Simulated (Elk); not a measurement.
Doping BeS through the nuclear charge of S

In a virtual crystal each site holds one averaged atom with a fractional nuclear charge, a model of a random alloy or of doping without local disorder.

The cell is held:

```
cell (Å)
  0.0000 2.4250 2.4250
  2.4250 0.0000 2.4250
  2.4250 2.4250 0.0000
atom  nuclear charge  fractional position
  1  4.00  0.0000 0.0000 0.0000
  2  16.00  0.2500 0.2500 0.2500
```

The cell is entry 9008836 of the Crystallography Open Database, unrelaxed; the entry departs somewhat from later or room-temperature determinations.

Computed with Elk 11.2.3 (with local patches); functional PBE, scalar-relativistic. Settings: a Γ-centred 11×11×11 k mesh, Fermi–Dirac smearing of 0.054 eV, R·Kmax = 7.5, lmax = 8, sphere radii Be 1.69, S 2.07 bohr, no spin polarisation. Methods: all-electron APW+lo with Dirac cores.

The Elk basis is close to the shipped one, so empty levels can be off by a tenth of an eV or more.

Atom 2 changes charge, and the electrons follow. A fractional atom takes the basis of the next heavier element. The Be 1s level counts as depth below the Fermi level (valence top where gapped). N(EF) comes from the interpolated density of states, gaps from the mesh and a band path.

```
                              charges  gap (eV)  N(EF), interpolated DOS (states/eV/atom)  sphere electrons − Z, atom 2  interstitial electrons  Be 1s (eV)
                          15.90 (P–S)      0.00                                      0.18                        -1.759                   3.072       98.75
                         16.05 (S–Cl)      0.00                                      0.06                        -1.720                   3.049      102.72
                         16.40 (S–Cl)      0.00                                         ?                        -1.684                   3.043      103.88
                         16.49 (S–Cl)      0.00                                      0.35                        -1.675                   3.037      104.07
host + 0.49 e on a uniform background      0.00                                      0.29                        -1.645                   3.400      103.54
```

**Question.** Fill in "N(EF), interpolated DOS (states/eV/atom)" for the row "16.40 (S–Cl)".

**Answer.** 0.25.

**Question.** One more run of the series gave gap (eV) = 3.11, N(EF), interpolated DOS (states/eV/atom) = 0, sphere electrons − Z, atom 2 = -1.724, interstitial electrons = 3.048, Be 1s (eV) = 99.05. Which charges did it have?

**Answer.** 16.00 (S). This is the case that was computed; others weren't tested.

Run times: 6 timed runs behind this (inputs of 2 atoms) took 65 to 71 s of wall time each (median 67 s), on one thread of Arm Neoverse N1. Launch command: `OMP_NUM_THREADS=1 elk`. The machines were shared with other jobs.
